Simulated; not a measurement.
# SrTl: 20 steps of 2.0 fs from 1200 K

Level of theory: DFT, r2SCAN, all-electron LAPW, scalar-relativistic.

Command: `dft run input.yaml --threads 2 --pin off --max-ram 4096MiB --backend cpu --events-out ev --progress --plain --runs-dir out` The run took 20 min on 2 threads of Arm Neoverse V1, with other jobs on the host, peak memory 0.81 GiB.

```yaml
crystal:
  lattice:
    - [8.064, 0.0, 0.0]
    - [0.0, 4.032, 0.0]
    - [0.0, 0.0, 4.032]
  atoms:
    - { symbol: Sr, position: [0.0, 0.0, 0.0] }
    - { symbol: Sr, position: [0.5, 0.0, 0.0] }
    - { symbol: Tl, position: [0.25, 0.5, 0.5] }
    - { symbol: Tl, position: [0.75, 0.5, 0.5] }
kpoints:
  mp_grid: { grid: [3, 5, 5] }
scf:
  occupations: { method: fermi_dirac, width: 0.08 }
hamiltonian:
  xc: r2scan
  pseudopotentials: { kind: all_electron, lapw: { basis_error: 0.001 } }
output:
  forces: true
  stress: true
md:
  timestep: 2.0
  n_steps: 20
  ensemble: nve
  temperature: 1200
  initial_velocities: maxwell_boltzmann
  seed: 415380
```

No spin–orbit coupling, which matters for the heavy atoms here.

The geometry is COD entry 1540774, unchecked; take it as a test cell. It is an old determination, and later ones may differ.

Each frame lists Cartesian positions (Å) and forces (eV/Å). Free energies count from the first step, -1274751.9292 eV.

Step 0 (t = 0.0 fs): E = 0.0 meV, T = 1200 K, conserved energy 0.0 meV

```
Sr    0.0000    0.0000    0.0000     0.000   0.000   0.000
Sr    4.0320    0.0000    0.0000     0.000   0.000   0.000
Tl    2.0160    2.0160    2.0160     0.000   0.000   0.000
Tl    6.0480    2.0160    2.0160     0.000   0.000   0.000
```

Step 1 (t = 2.0 fs): E = +0.4 meV, T = 1199 K, conserved energy 0.0 meV

```
Sr    0.0114   -0.0044    0.0000    -0.035   0.010   0.000
Sr    4.0262    0.0025    0.0009     0.019  -0.004  -0.002
Tl    2.0215    2.0172    2.0154    -0.004  -0.005   0.002
Tl    6.0401    2.0156    2.0162     0.020  -0.001   0.000
```

Step 2 (t = 4.0 fs): E = +1.5 meV, T = 1196 K, conserved energy 0.0 meV

```
Sr    0.0228   -0.0088    0.0000    -0.070   0.019  -0.001
Sr    4.0203    0.0050    0.0018     0.038  -0.009  -0.004
Tl    2.0270    2.0184    2.0149    -0.008  -0.009   0.005
Tl    6.0323    2.0153    2.0163     0.040  -0.001   0.001
```

Step 3 (t = 6.0 fs): E = +3.4 meV, T = 1191 K, conserved energy 0.0 meV

```
Sr    0.0342   -0.0132    0.0001    -0.105   0.028  -0.001
Sr    4.0145    0.0074    0.0027     0.057  -0.014  -0.007
Tl    2.0325    2.0196    2.0143    -0.012  -0.014   0.007
Tl    6.0244    2.0149    2.0165     0.059  -0.001   0.001
```

Step 4 (t = 8.0 fs): E = +6.0 meV, T = 1185 K, conserved energy 0.0 meV

```
Sr    0.0455   -0.0176    0.0001    -0.140   0.037  -0.002
Sr    4.0087    0.0099    0.0036     0.077  -0.018  -0.009
Tl    2.0379    2.0208    2.0137    -0.016  -0.018   0.009
Tl    6.0165    2.0145    2.0167     0.079   0.000   0.002
```

Step 5 (t = 10.0 fs): E = +9.3 meV, T = 1176 K, conserved energy 0.0 meV

```
Sr    0.0567   -0.0220    0.0001    -0.175   0.046  -0.002
Sr    4.0030    0.0124    0.0045     0.097  -0.023  -0.012
Tl    2.0434    2.0220    2.0132    -0.020  -0.023   0.012
Tl    6.0087    2.0142    2.0169     0.098   0.001   0.002
```

Step 6 (t = 12.0 fs): E = +13.3 meV, T = 1166 K, conserved energy 0.0 meV

```
Sr    0.0679   -0.0264    0.0001    -0.210   0.054  -0.002
Sr    3.9972    0.0148    0.0054     0.117  -0.028  -0.014
Tl    2.0489    2.0231    2.0126    -0.024  -0.028   0.014
Tl    6.0009    2.0138    2.0170     0.117   0.002   0.003
```

Step 7 (t = 14.0 fs): E = +18.1 meV, T = 1153 K, conserved energy 0.0 meV

```
Sr    0.0790   -0.0307    0.0001    -0.245   0.062  -0.003
Sr    3.9916    0.0172    0.0063     0.137  -0.033  -0.017
Tl    2.0544    2.0243    2.0120    -0.028  -0.032   0.017
Tl    5.9931    2.0134    2.0172     0.135   0.003   0.003
```

Step 8 (t = 16.0 fs): E = +23.5 meV, T = 1139 K, conserved energy 0.0 meV

```
Sr    0.0900   -0.0350    0.0001    -0.280   0.071  -0.003
Sr    3.9860    0.0197    0.0072     0.158  -0.038  -0.019
Tl    2.0598    2.0255    2.0115    -0.032  -0.037   0.019
Tl    5.9853    2.0131    2.0174     0.154   0.004   0.004
```

Step 9 (t = 18.0 fs): E = +29.6 meV, T = 1124 K, conserved energy 0.0 meV

```
Sr    0.1008   -0.0393    0.0001    -0.315   0.079  -0.004
Sr    3.9805    0.0221    0.0081     0.179  -0.044  -0.022
Tl    2.0653    2.0267    2.0109    -0.037  -0.041   0.022
Tl    5.9776    2.0127    2.0175     0.172   0.006   0.004
```

Step 10 (t = 20.0 fs): E = +36.4 meV, T = 1106 K, conserved energy 0.0 meV

```
Sr    0.1115   -0.0435    0.0002    -0.350   0.086  -0.004
Sr    3.9750    0.0244    0.0089     0.200  -0.049  -0.025
Tl    2.0707    2.0278    2.0104    -0.041  -0.045   0.024
Tl    5.9699    2.0124    2.0177     0.191   0.008   0.005
```

Step 11 (t = 22.0 fs): E = +43.7 meV, T = 1087 K, conserved energy 0.0 meV

```
Sr    0.1221   -0.0477    0.0002    -0.385   0.094  -0.005
Sr    3.9696    0.0268    0.0098     0.222  -0.054  -0.028
Tl    2.0762    2.0290    2.0098    -0.046  -0.050   0.027
Tl    5.9622    2.0120    2.0179     0.209   0.010   0.005
```

Step 12 (t = 24.0 fs): E = +51.7 meV, T = 1067 K, conserved energy 0.0 meV

```
Sr    0.1325   -0.0519    0.0002    -0.420   0.101  -0.005
Sr    3.9644    0.0292    0.0106     0.243  -0.060  -0.031
Tl    2.0816    2.0301    2.0093    -0.050  -0.054   0.030
Tl    5.9546    2.0116    2.0181     0.227   0.012   0.006
```

Step 13 (t = 26.0 fs): E = +60.2 meV, T = 1045 K, conserved energy 0.0 meV

```
Sr    0.1427   -0.0560    0.0002    -0.455   0.109  -0.006
Sr    3.9592    0.0315    0.0115     0.265  -0.065  -0.033
Tl    2.0870    2.0312    2.0088    -0.055  -0.058   0.033
Tl    5.9470    2.0113    2.0183     0.245   0.015   0.007
```

Step 14 (t = 28.0 fs): E = +69.3 meV, T = 1021 K, conserved energy 0.0 meV

```
Sr    0.1527   -0.0600    0.0002    -0.489   0.116  -0.006
Sr    3.9542    0.0338    0.0123     0.287  -0.071  -0.036
Tl    2.0925    2.0323    2.0082    -0.060  -0.062   0.035
Tl    5.9395    2.0109    2.0184     0.262   0.018   0.007
```

Step 15 (t = 30.0 fs): E = +78.9 meV, T = 997 K, conserved energy 0.0 meV

```
Sr    0.1625   -0.0641    0.0002    -0.524   0.123  -0.007
Sr    3.9492    0.0360    0.0131     0.309  -0.077  -0.039
Tl    2.0979    2.0335    2.0077    -0.065  -0.067   0.038
Tl    5.9320    2.0106    2.0186     0.280   0.020   0.008
```

Step 16 (t = 32.0 fs): E = +88.9 meV, T = 971 K, conserved energy 0.0 meV

```
Sr    0.1720   -0.0680    0.0002    -0.558   0.130  -0.007
Sr    3.9445    0.0382    0.0138     0.331  -0.082  -0.042
Tl    2.1033    2.0345    2.0072    -0.071  -0.071   0.041
Tl    5.9245    2.0102    2.0188     0.297   0.023   0.008
```

Step 17 (t = 34.0 fs): E = +99.3 meV, T = 944 K, conserved energy 0.0 meV

```
Sr    0.1814   -0.0719    0.0002    -0.591   0.136  -0.008
Sr    3.9398    0.0404    0.0146     0.353  -0.088  -0.045
Tl    2.1086    2.0356    2.0067    -0.076  -0.075   0.044
Tl    5.9171    2.0099    2.0190     0.314   0.026   0.009
```

Step 18 (t = 36.0 fs): E = +110.1 meV, T = 916 K, conserved energy 0.0 meV

```
Sr    0.1904   -0.0758    0.0001    -0.624   0.143  -0.008
Sr    3.9353    0.0426    0.0153     0.374  -0.094  -0.048
Tl    2.1140    2.0367    2.0062    -0.082  -0.078   0.047
Tl    5.9098    2.0095    2.0192     0.331   0.029   0.010
```

Step 19 (t = 38.0 fs): E = +121.2 meV, T = 887 K, conserved energy 0.0 meV

```
Sr    0.1992   -0.0795    0.0001    -0.656   0.149  -0.009
Sr    3.9310    0.0447    0.0161     0.396  -0.100  -0.051
Tl    2.1193    2.0377    2.0057    -0.088  -0.082   0.050
Tl    5.9026    2.0092    2.0193     0.348   0.033   0.010
```

Step 20 (t = 40.0 fs): E = +132.6 meV, T = 858 K, conserved energy 0.0 meV

```
Sr    0.2077   -0.0833    0.0001    -0.687   0.155  -0.009
Sr    3.9269    0.0467    0.0168     0.417  -0.105  -0.054
Tl    2.1247    2.0388    2.0052    -0.094  -0.086   0.053
Tl    5.8954    2.0089    2.0195     0.365   0.036   0.011
```

(1) What is the mean temperature over the last 11 frames?

## Answers

(1) 991 K; so short a run of so small a cell isn't equilibrated.
